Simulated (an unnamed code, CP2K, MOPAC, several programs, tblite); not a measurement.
## BaWO4 (I4_1/a) from semi-empirical methods to plane-wave DFT

A 12-atom cell of BaWO4 (I4_1/a) from a materials database, relaxed with r2SCAN in the unnamed code, was computed with several methods. Space group I4_1/a (No. 88), tetragonal; conventional cell a = 5.644 Å, c = 12.685 Å, 16.83 Å³ an atom. Around Ba lie 8 O at 2.75–2.79 Å; around W lie 4 O at 1.78 Å; around O lie 1 W at 1.78 Å and 2 Ba at 2.75–2.79 Å. Calculated for a static, non-magnetic cell.

```
Ba W O
1.0
     3.99045   -6.34251   -0.02620
     3.99045    6.34251   -0.02620
    -3.96416    0.00000    4.01670
Ba W O
2 2 8
Direct
  0.87500 0.12500 0.75000
  0.12500 0.87500 0.25000
  0.37500 0.62500 0.75000
  0.62500 0.37500 0.25000
  0.57857 0.17142 0.35537
  0.82858 0.42143 0.14463
  0.42143 0.82858 0.64463
  0.17142 0.57857 0.85537
  0.22321 0.31605 0.39463
  0.68395 0.77679 0.10537
  0.77679 0.68395 0.60537
  0.31605 0.22321 0.89463
```

Gaps and times are for a single point on this cell; volume and bulk modulus come from each method's own relaxation or energy curve at fixed shape, which is too stiff where a cell has free coordinates or axes. Times are rough, from shared hosts (Intel Xeon Platinum 8259CL CPU @ 2.50GHz), and each method has its own mesh and cell size. A dagger marks a closed or tiny gap in a crystal that DFT finds insulating: a failure of the method or a wrong SCF state. A double dagger marks a value from a curve with shape and coordinates held. A star marks a curve whose lowest point is an end point. PM6 (MOPAC), PM7 (MOPAC), GFN2-xTB (tblite) treat a cluster of cells at its zone centre, which samples few k points: where these miss a band edge, the gap comes out too large for that reason alone. Gaps from k meshes are read at a limited set of points (mesh, symmetry points, PBE's band edges), so each method's own least gap may be somewhat smaller. xTB and the PM methods were fitted mostly to molecules, and can miss a solid's gap by electronvolts. Minimal bases can be far off for gaps. d marks a direct gap, i an indirect one (no mark: not told apart), a dash a value that wasn't computed or didn't pass its checks.

```csv
method,kind,gap (eV),own volume (Å³/atom),bulk modulus (GPa),atoms computed,processor time
light PBE (260 eV and a coarse mesh),light plane-wave,4.82 i,–,–,12,5.2 s
PM7 (MOPAC),semi-empirical,5.47,17.52‡,216‡,96,–
PM6 (MOPAC),semi-empirical,3.04,–,–,96,–
GFN2-xTB (tblite),tight binding,0.13†,–,–,96,–
PBE,semilocal,4.82 i,17.35,135‡,12,52 s
PBE/SZV (CP2K),small basis,4.03 d,18.54*‡,121*‡,12,–
r2SCAN,semilocal,5.25 i,16.83,150‡,12,110 s
PBE/DZVP (CP2K),small basis,4.77 i,–,–,12,–
```

Against r2SCAN (5.25 eV) and with closed or daggered gaps left aside, the nearest gap at the points sampled is that of PM7 (MOPAC) (+0.22 eV) and the farthest that of PM6 (MOPAC) (-2.21 eV). r2SCAN is only a yardstick of convenience: semilocal gaps usually lie below measured ones, which GLLB-SC and hybrids aim to mend.

Volumes against r2SCAN's: PBE +3.1 %.

Runs without a result: GFN1-xTB (DFTB+) (single point), GFN1-xTB (tblite) (single point), GLLB-SC (GPAW) (single point).

No spin-orbit coupling is included; it can move band edges with weight on the heavy atoms by tenths of an eV.
